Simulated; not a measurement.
Input and command of a plane-wave DFT calculation:

```yaml
crystal:
  lattice:
    - [3.7995047369, 0.0, 0.0]
    - [0.0, 5.3733111292, 0.0]
    - [0.0, 0.0, 5.3733111292]
  atoms:
    - { symbol: Ca, position: [0.0, 0.0, 0.0] }
    - { symbol: Ca, position: [0.0, 0.5, 0.5] }
    - { symbol: Hg, position: [0.5, 0.5, 0.0] }
    - { symbol: Hg, position: [0.5, 1.0, 0.5] }
basis:
  ecutwfc: 420
kpoints:
  mp_grid: { grid: [10, 6, 6] }
hamiltonian:
  xc: pbe
scf:
  occupations: { method: gaussian, width: 0.1 }
output:
  forces: true
  stress: true
  eigenvalues: true
```

```bash
dft run input.yaml --threads 2 --pin off --max-ram 5120MiB --backend cpu --events-out ev --progress --plain --runs-dir out
```

Processor: Arm Neoverse V1, 2 threads, on a host shared with other jobs.

Question: Estimate time, memory and problem size.

Answer: About 5.4 s on 2 threads of Arm Neoverse V1 (shared host), peak memory 0.46 GiB. It solves 36 bands at 60 k points (the mesh reduced by the symmetry that the task leaves, which can be less than the crystal's) with about 2101 plane waves, in 6 SCF iterations.
